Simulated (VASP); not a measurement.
# GaN (a cell with a defect) in VASP: further runs

The runs below take GaN (a cell with a defect) through relaxation of the atoms, single point, with PBE, HSE06.

Everything below comes from runs of VASP 6.6.1. Logs are shortened: lines on timing, memory, paths and dates and some standing lists are left out, and cuts for length are marked.

**1. Starting point**

The cell holds a defect, 46 atoms: a = 8.302 Å, b = 8.302 Å, c = 8.302 Å, α = 84.34°, β = 84.34°, γ = 84.34°.

**2. Relaxation of the atoms, PBE, collinear spin, ferromagnetic start**

Input file INCAR:

```
ALGO = Normal
AMIX = 0.2
AMIX_MAG = 0.8
BMIX = 1E-4
BMIX_MAG = 1E-4
EDIFF = 1E-6
EDIFFG = -0.025
ENCUT = 450
GGA = PE
IBRION = 2
ICORELEVEL = 1
ISIF = 2
ISMEAR = 0
ISPIN = 2
ISYM = 0
LASPH = T
LCHARG = F
LORBIT = 11
LREAL = Auto
LUSENCCL = F
LWAVE = F
MAGMOM = 0 0 0 0 0 0 0 0 0 0 0 0 0 0 0 0 0 0 0 0 0 0 0 0 0 0 0 0 0 0 0 0 0 0.666667 0 0.666667 0.666667 0 0 0 0 0 0 0 0 0
NELM = 150
NSW = 70
PREC = Normal
SIGMA = 0.01
```

Input file KPOINTS:

```
k-points
0
Monkhorst-Pack
  2 2 2
```

Input file POSCAR:

```
GaN
1.0
   -3.2177240000     -5.5732640000      5.2440550000
    6.4354500000      0.0000000000      5.2440550000
   -3.2177260000      5.5732640000      5.2440550000
Ga N
23 23
Direct
    0.6663953300      0.3330618300      0.9997288300
    0.9997286700      0.6663951700      0.3330621700
    0.6663953300      0.8330618300      0.4997288300
    0.9997286700      0.1663951700      0.8330621700
    0.1663953300      0.3330618300      0.4997288300
    0.4997286700      0.6663951700      0.8330621700
    0.8330620000      0.9997285000      0.1663955000
    0.3330620000      0.4997285000      0.1663955000
    0.3330620000      0.9997285000      0.6663955000
    0.1663953300      0.8330618300      0.9997288300
    0.4997286700      0.1663951700      0.3330621700
    0.6663953300      0.4997288300      0.3330618300
    0.4997286700      0.3330621700      0.6663951700
    0.8330620000      0.6663955000      0.9997285000
    0.4997286700      0.8330621700      0.1663951700
    0.8330620000      0.1663955000      0.4997285000
    0.9997286700      0.3330621700      0.1663951700
    0.3330620000      0.6663955000      0.4997285000
    0.6663953300      0.9997288300      0.8330618300
    0.1663953300      0.4997288300      0.8330618300
    0.1663953300      0.9997288300      0.3330618300
    0.9997286700      0.8330621700      0.6663951700
    0.3330620000      0.1663955000      0.9997285000
    0.6252713300      0.2919378300      0.4586048300
    0.4586046700      0.1252711700      0.7919381700
    0.7919380000      0.4586045000      0.1252715000
    0.4586046700      0.6252711700      0.2919381700
    0.7919380000      0.9586045000      0.6252715000
    0.9586046700      0.1252711700      0.2919381700
    0.2919380000      0.4586045000      0.6252715000
    0.6252713300      0.7919378300      0.9586048300
    0.1252713300      0.2919378300      0.9586048300
    0.1252713300      0.7919378300      0.4586048300
    0.9548105200      0.6193319400      0.7888487200
    0.2919380000      0.9586045000      0.1252715000
    0.7983083500      0.6326580200      0.4525846600
    0.6159190800      0.4517038800      0.8011848400
    0.9586046700      0.7919381700      0.1252711700
    0.6252713300      0.9586048300      0.2919378300
    0.1252713300      0.4586048300      0.2919378300
    0.4586046700      0.7919381700      0.6252711700
    0.7919380000      0.1252715000      0.9586045000
    0.2919380000      0.6252715000      0.9586045000
    0.2919380000      0.1252715000      0.4586045000
    0.1252713300      0.9586048300      0.7919378300
    0.4586046700      0.2919381700      0.1252711700
```

Potentials or basis: VASP PAW PBE potentials, release 64 (Ga_d, N).

Command:

```bash
$ cat potpaw_PBE.64/Ga_d/POTCAR potpaw_PBE.64/N/POTCAR > POTCAR
$ mpirun -np 1 vasp_std > vasp.out
```

OUTCAR:

```text
AMIX = 0.2
   AMIX_MAG = 0.8
   EDIFF = 1E-6
   EDIFFG = -0.025
   ENCUT = 450
   GGA = PE
   IBRION = 2
   ISIF = 2
   ISMEAR = 0
   ISPIN = 2
   ISYM = 0
   LASPH = T
   LORBIT = 11
   LREAL = Auto
   NELM = 150
   NSW = 70
   PREC = Normal

 ion  position               nearest neighbor table
   1  0.666  0.333  1.000-  37 1.90  42 1.97  46 1.97  26 1.98
   2  1.000  0.666  0.333-  36 1.89  40 1.97  38 1.97  33 1.98
   3  0.666  0.833  0.500-  36 1.95  41 1.97  39 1.97  28 1.98
   4  1.000  0.166  0.833-  45 1.97  42 1.97  32 1.98
   5  0.166  0.333  0.500-  44 1.97  40 1.97  30 1.98
   6  0.500  0.666  0.833-  43 1.97  41 1.97  37 1.97  31 1.98
   7  0.833  1.000  0.166-  38 1.97  39 1.97  42 1.97  29 1.98
   8  0.333  0.500  0.166-  46 1.97  40 1.97  43 1.97  27 1.98
   9  0.333  1.000  0.666-  41 1.97  45 1.97  44 1.97  25 1.98
  10  0.166  0.833  1.000-  43 1.97  38 1.97  45 1.97  35 1.98
  11  0.500  0.166  0.333-  39 1.97  44 1.97  46 1.97  24 1.98
  12  0.666  0.500  0.333-  27 1.97  26 1.97  24 1.97  36 2.02
  13  0.500  0.333  0.666-  37 1.94  30 1.97  24 1.97  25 1.97
  14  0.833  0.666  1.000-  31 1.97  26 1.97  38 1.98  34 1.99
  15  0.500  0.833  0.166-  35 1.97  31 1.97  27 1.97  39 1.98
  16  0.833  0.166  0.500-  24 1.97  29 1.97  28 1.97
  17  1.000  0.333  0.166-  26 1.97  32 1.97  29 1.97  40 1.98
[... 15 lines left out ...]
  33  0.125  0.792  0.459-  18 1.97  22 1.97  21 1.97   2 1.98
  34  0.955  0.619  0.789-  20 1.98  14 1.99  22 2.01
  35  0.292  0.959  0.125-  15 1.97  21 1.97  23 1.97  10 1.98
  36  0.798  0.633  0.453-   2 1.89   3 1.95  12 2.02
  37  0.616  0.452  0.801-   1 1.90  13 1.94   6 1.97
  38  0.959  0.792  0.125-   7 1.97  10 1.97   2 1.97  14 1.98
  39  0.625  0.959  0.292-  11 1.97   7 1.97   3 1.97  15 1.98
  40  0.125  0.459  0.292-   2 1.97   8 1.97   5 1.97  17 1.98
  41  0.459  0.792  0.625-   9 1.97   3 1.97   6 1.97  18 1.98
  42  0.792  0.125  0.959-   1 1.97   4 1.97   7 1.97  19 1.98
  43  0.292  0.625  0.959-  10 1.97   6 1.97   8 1.97  20 1.98
  44  0.292  0.125  0.459-   5 1.97  11 1.97   9 1.97  21 1.98
  45  0.125  0.959  0.792-   4 1.97   9 1.97  10 1.97  22 1.98
  46  0.459  0.292  0.125-   8 1.97   1 1.97  11 1.97  23 1.98

IMPORTANT INFORMATION: All symmetrisations will be switched off!
NOSYMM: (Re-)initialisation of all symmetry stuff for point group C_1.

----------------------------------------------------------------------------------------

                                     Primitive cell

  volume of cell :     564.2571

  direct lattice vectors                    reciprocal lattice vectors
    -3.217724000 -5.573264000  5.244055000    -0.051796430 -0.089714044  0.063564042
     6.435450000  0.000000000  5.244055000     0.103592859  0.000000019  0.063564042
    -3.217726000  5.573264000  5.244055000    -0.051796430  0.089714025  0.063564042

  length of vectors
     8.301513850  8.301513690  8.301514625     0.121539571  0.121539574  0.121539557

  position of ions in fractional coordinates (direct lattice)
     0.666395330  0.333061830  0.999728830
     0.999728670  0.666395170  0.333062170
     0.666395330  0.833061830  0.499728830
     0.999728670  0.166395170  0.833062170
     0.166395330  0.333061830  0.499728830
     0.499728670  0.666395170  0.833062170
[... 38 lines left out ...]
     0.125271330  0.958604830  0.791937830
     0.458604670  0.291938170  0.125271170

  ion indices of the primitive-cell ions
   primitive index   ion index
                 1           1
                 2           2
                 3           3
                 4           4
                 5           5
                 6           6
[... 38 lines left out ...]
                45          45
                46          46

----------------------------------------------------------------------------------------

 KPOINTS: k-points

Automatic generation of k-mesh.
 Grid dimensions read from file:
 generate k-points for:    2    2    2

 Generating k-lattice:

[... 38 lines left out ...]
  external PRESSURE =     -13.7871346 kB  Pullay stress =       0.0000000 kB
[... 221 lines left out ...]
  FREE ENERGIE OF THE ION-ELECTRON SYSTEM (eV)
  ---------------------------------------------------
  free  energy   TOTEN  =      -273.4560105768 eV

  energy  without entropy=     -273.4560105768  energy(sigma->0) =     -273.45601058

[... ionic steps 4 to 30 ...]

--------------------------------------- Ionic step       31  -------------------------------------------

 number of electron     414.0000453 magnetization       2.0000004

------------------------ aborting loop because EDIFF is reached ----------------------------------------
[... 155 lines left out ...]
--------------------------------------- Ionic step       33  -------------------------------------------

 number of electron     414.0000455 magnetization       2.0000005

 Free energy of the ion-electron system (eV)
  ---------------------------------------------------
  ext. energy  EPLUGINS =         0.00000000
  ---------------------------------------------------
  free energy    TOTEN  =      -273.59493130 eV

  energy without entropy =     -273.59493130  energy(sigma->0) =     -273.59493130

 the core state eigenenergies are
   1-  1s -10217.7037  2s  -1251.1061  2p  -1087.5629  3s   -137.4018  3p    -88.1471

   2-  1s -10217.6813  2s  -1251.0840  2p  -1087.5407  3s   -137.3805  3p    -88.1258

   3-  1s -10217.7129  2s  -1251.1128  2p  -1087.5699  3s   -137.4073  3p    -88.1525
[... 62 lines left out ...]
  45-  1s   -370.7728
  46-  1s   -370.8176

 E-fermi :   4.8129     XC(G=0): -11.2531

 val. band max:        4.7532057427   @ k =   0.2500   0.2500  -0.2500
 cond. band min:       4.9912851113   @ k =   0.2500   0.2500  -0.2500
 fundamental gap:      0.2380793686
 Fermi energy:         4.8129252076

 spin component 1

 k-point     1 :       0.2500    0.2500    0.2500
  band No.  band energies     occupation
      1     -10.9834      1.00000
      2     -10.6174      1.00000
      3     -10.5961      1.00000
      4     -10.5617      1.00000
      5     -10.4349      1.00000
      6     -10.4214      1.00000
[... 210 lines left out ...]
    217       9.5565      0.00000
    218       9.5736      0.00000

 Fermi energy:         4.8129252076

 spin component 2

 k-point     1 :       0.2500    0.2500    0.2500
  band No.  band energies     occupation
      1     -10.9399      1.00000
      2     -10.5981      1.00000
      3     -10.5572      1.00000
      4     -10.5223      1.00000
      5     -10.4165      1.00000
      6     -10.4058      1.00000
[... 877 lines left out ...]
    218       9.7132      0.00000
    219       9.8277      0.00000
 [bands above 219 left out]

------------------------ aborting loop because EDIFF is reached ----------------------------------------

  FORCE on cell =-STRESS in cart. coord.  units (eV):
  Direction    XX          YY          ZZ          XY          YZ          ZX
  --------------------------------------------------------------------------------------
  -------------------------------------------------------------------------------------
  Total       -1.6832839     -4.7271194     -5.9469501      2.7556760      1.0590457      1.8521034
  in kB       -4.7795931    -13.4223983    -16.8860413      7.8245921      3.0071027      5.2589469
  external PRESSURE =     -11.6960109 kB  Pullay stress =       0.0000000 kB
[... 61 lines left out ...]
  FREE ENERGIE OF THE ION-ELECTRON SYSTEM (eV)
  ---------------------------------------------------
  free  energy   TOTEN  =      -273.5949313015 eV

  energy  without entropy=     -273.5949313015  energy(sigma->0) =     -273.59493130

 reached required accuracy - stopping structural energy minimisation

 total charge

# of ion       s       p       d       tot
------------------------------------------
    1        0.785   0.877  10.167  11.830
    2        0.785   0.878  10.168  11.830
    3        0.784   0.872  10.165  11.822
    4        0.813   0.767  10.093  11.673
    5        0.813   0.766  10.091  11.670
    6        0.785   0.879  10.168  11.832
[... 38 lines left out ...]
   45        1.237   2.474   0.000   3.711
   46        1.234   2.473   0.000   3.707
--------------------------------------------------
tot         46.541  76.373 233.551 356.465

 magnetization (x)

# of ion       s       p       d       tot
------------------------------------------
    1       -0.004  -0.004   0.009   0.001
    2       -0.004  -0.003   0.009   0.002
    3       -0.003  -0.005   0.008  -0.001
    4       -0.000   0.005   0.001   0.006
    5        0.000   0.004   0.001   0.005
    6       -0.004  -0.005   0.009  -0.001
[... 38 lines left out ...]
   45        0.001   0.034   0.000   0.035
   46        0.001   0.033   0.000   0.034
--------------------------------------------------
tot          0.018   1.296   0.089   1.403
```

It took 2.8 h on 1 × NVIDIA H100 80GB with 1 thread of AMD EPYC 7R13 (Zen 3), shared host; peak memory 1.7 GiB.

What came out:

```
Free energy                                           : -273.5949 eV
Energy gained by relaxing                             : 9.8 meV/atom
Ionic steps                                           : 33
Largest force after relaxing                          : 0.018 eV/Å
Net moment                                            : 2.00 μB per cell
Site moments                                          : Ga +0.00, -0.00, +0.01; N +0.02, +0.01, +0.00, +0.35, +0.34, +0.36, +0.06, +0.03, +0.04 μB
Valence electrons inside the program's atomic spheres : Ga 11.83, 11.82, 11.67, 11.78, 11.79, 11.80, 11.68, 11.81; N 3.70, 3.72, 3.71, 3.66, 3.65
```

Forces in eV/Å, atoms in the order of the input:
```
Ga  -0.003  0.002  0.003
Ga   0.004 -0.009  0.002
Ga  -0.001 -0.003  0.004
Ga  -0.010  0.008  0.005
Ga   0.006 -0.013  0.001
Ga  -0.004  0.005 -0.002
Ga   0.002 -0.002  0.004
Ga   0.004  0.003  0.001
Ga  -0.001  0.000  0.000
Ga   0.001  0.000 -0.007
Ga  -0.001  0.002  0.014
Ga   0.007 -0.004 -0.002
Ga   0.004  0.004 -0.002
Ga   0.001  0.000 -0.001
Ga  -0.002 -0.004  0.002
Ga  -0.004  0.001  0.000
Ga   0.002  0.001 -0.002
Ga  -0.002  0.004 -0.001
Ga  -0.005 -0.010  0.001
Ga   0.004  0.001 -0.006
Ga  -0.006  0.006  0.003
Ga   0.000  0.002 -0.003
Ga  -0.002  0.001 -0.001
N    0.004  0.002  0.009
N    0.001 -0.007  0.002
N   -0.001 -0.001 -0.002
N   -0.003  0.006  0.003
N    0.003  0.000 -0.001
N    0.002 -0.002  0.000
N   -0.001 -0.004 -0.001
N    0.006 -0.004 -0.001
N   -0.004  0.000  0.002
N   -0.004 -0.001  0.000
N   -0.001  0.004 -0.017
N   -0.001  0.003 -0.005
N    0.002 -0.004  0.007
N   -0.001  0.012 -0.006
N    0.005 -0.002 -0.003
N    0.000 -0.004  0.010
N    0.006 -0.005 -0.003
N   -0.001  0.002 -0.003
N   -0.002  0.003 -0.002
N    0.001  0.007 -0.008
N   -0.005 -0.004  0.006
N   -0.002  0.000  0.001
N    0.001  0.005  0.001
```

The path:
| step | energy change (eV) | largest force (eV/Å) | pressure (GPa) |
| --- | --- | --- | --- |
| 1 | 0.0000 | 1.6407 | -1.38 |
| 2 | -0.3139 | 0.6421 | -1.23 |
| 3 | -0.3139 | 0.6440 | -1.25 |
| 4 | -0.3702 | 0.3683 | -1.08 |
| 5 | -0.3751 | 0.2898 | -1.01 |
| 6 | -0.4005 | 0.1947 | -0.88 |
| 7 | -0.4037 | 0.1900 | -0.81 |
| 8 | -0.4157 | 0.1002 | -0.73 |
| 9 | -0.4164 | 0.0995 | -0.70 |
| 10 | -0.4210 | 0.0678 | -0.68 |
| 11 | -0.4211 | 0.0682 | -0.67 |
| 12 | -0.4234 | 0.0882 | -0.69 |
| 13 | -0.4238 | 0.1014 | -0.70 |
| 14 | -0.4256 | 0.1126 | -0.72 |
| 15 | -0.4302 | 0.1373 | -0.81 |
| 16 | -0.4324 | 0.1695 | -0.99 |
| 17 | -0.4332 | 0.1432 | -0.91 |
| 18 | -0.4348 | 0.1355 | -0.93 |
| 19 | -0.4383 | 0.1210 | -1.01 |
| 20 | -0.4358 | 0.1451 | -1.16 |
| 21 | -0.4392 | 0.1269 | -1.05 |
| 22 | -0.4413 | 0.1114 | -1.06 |
| 23 | -0.4456 | 0.0719 | -1.08 |
| 24 | -0.4443 | 0.2374 | -1.10 |
| 25 | -0.4466 | 0.1330 | -1.09 |
| 26 | -0.4487 | 0.0813 | -1.10 |
| 27 | -0.4503 | 0.0812 | -1.12 |
| 28 | -0.4513 | 0.0619 | -1.13 |
| 29 | -0.4517 | 0.0535 | -1.14 |
| 30 | -0.4518 | 0.0555 | -1.15 |
| 31 | -0.4523 | 0.0421 | -1.16 |
| 32 | -0.4525 | 0.0339 | -1.17 |
| 33 | -0.4528 | 0.0178 | -1.17 |

Final structure:
```cif
data_structure
_symmetry_space_group_name_H-M 'P 1'
_symmetry_Int_Tables_number 1
_cell_length_a 8.3015
_cell_length_b 8.3015
_cell_length_c 8.3015
_cell_angle_alpha 84.343
_cell_angle_beta 84.343
_cell_angle_gamma 84.343
_cell_volume 564.26
loop_
_atom_site_label
_atom_site_type_symbol
_atom_site_fract_x
_atom_site_fract_y
_atom_site_fract_z
_atom_site_occupancy
Ga1 Ga 0.66799 0.33354 0.99890 1
Ga2 Ga 0.00073 0.66449 0.33553 1
Ga3 Ga 0.66632 0.83398 0.50051 1
Ga4 Ga 0.00072 0.16926 0.82070 1
Ga5 Ga 0.15707 0.32530 0.50508 1
Ga6 Ga 0.50113 0.66798 0.83285 1
Ga7 Ga 0.83366 0.99993 0.16571 1
Ga8 Ga 0.33248 0.49755 0.16824 1
Ga9 Ga 0.33374 0.99804 0.66557 1
Ga10 Ga 0.16476 0.83273 0.99838 1
Ga11 Ga 0.50168 0.16696 0.33423 1
Ga12 Ga 0.66751 0.49966 0.33577 1
Ga13 Ga 0.49964 0.33215 0.66631 1
Ga14 Ga 0.83117 0.66525 0.00061 1
Ga15 Ga 0.49906 0.83219 0.16707 1
Ga16 Ga 0.84140 0.16878 0.50422 1
Ga17 Ga 0.99864 0.33245 0.16413 1
Ga18 Ga 0.33216 0.66393 0.49991 1
Ga19 Ga 0.66684 0.99995 0.83327 1
Ga20 Ga 0.16686 0.49890 0.83233 1
Ga21 Ga 0.16810 0.99829 0.33175 1
Ga22 Ga 0.99891 0.83164 0.66420 1
Ga23 Ga 0.33311 0.16529 0.99838 1
N1 N 0.63094 0.29174 0.46189 1
N2 N 0.45869 0.12324 0.79129 1
N3 N 0.79114 0.45744 0.12598 1
N4 N 0.45771 0.62359 0.29247 1
N5 N 0.79270 0.96059 0.62539 1
N6 N 0.96002 0.12538 0.29244 1
N7 N 0.28753 0.45466 0.62364 1
N8 N 0.62514 0.79298 0.95947 1
N9 N 0.12397 0.29087 0.95485 1
N10 N 0.12633 0.79149 0.45785 1
N11 N 0.97035 0.63766 0.80481 1
N12 N 0.29171 0.95796 0.12394 1
N13 N 0.78839 0.63808 0.44123 1
N14 N 0.60429 0.45539 0.80367 1
N15 N 0.95863 0.79257 0.12645 1
N16 N 0.62492 0.96050 0.29032 1
N17 N 0.12266 0.45430 0.29510 1
N18 N 0.45837 0.79084 0.62482 1
N19 N 0.79529 0.12738 0.95422 1
N20 N 0.29175 0.62484 0.96082 1
N21 N 0.29326 0.12373 0.45809 1
N22 N 0.12586 0.95923 0.78964 1
N23 N 0.45822 0.29020 0.12645 1
```

Levels at points of the mesh, in eV from the valence-band top:
Spin up:
| k point | band 206 | band 207 | band 208 | band 209 | band 210 | band 211 |
| --- | --- | --- | --- | --- | --- | --- |
| (0.25, 0.25, 0.25) | -0.51 | -0.44 | -0.15 | 2.38 | 2.93 | 3.47 |
Spin down:
| k point | band 203 | band 204 | band 205 | band 206 | band 207 | band 208 | band 209 | band 210 |
| --- | --- | --- | --- | --- | --- | --- | --- | --- |
| (0.25, 0.25, 0.25) | -0.55 | -0.53 | -0.27 | -0.15 | 0.29 | 0.35 | 2.42 | 2.96 |

Core levels (eV, on the scale of the bands):
| atom | levels |
| --- | --- |
| 1 Ga | 1s -10217.7, 2s -1251.1, 2p -1087.6, 3s -137.4, 3p -88.1 |
| 2 Ga | 1s -10217.7, 2s -1251.1, 2p -1087.5, 3s -137.4, 3p -88.1 |
| 3 Ga | 1s -10217.7, 2s -1251.1, 2p -1087.6, 3s -137.4, 3p -88.2 |
| 4 Ga | 1s -10218.3, 2s -1251.6, 2p -1088.1, 3s -137.8, 3p -88.6 |
| 5 Ga | 1s -10218.3, 2s -1251.6, 2p -1088.1, 3s -137.8, 3p -88.5 |
| 6 Ga | 1s -10217.7, 2s -1251.1, 2p -1087.5, 3s -137.4, 3p -88.1 |

Caveat: the cutoff is under 1.25 times the usual one of these potentials, so pressure, stress and relaxed cells hold a basis-set (Pulay) error.

[end of part 1 of 2]
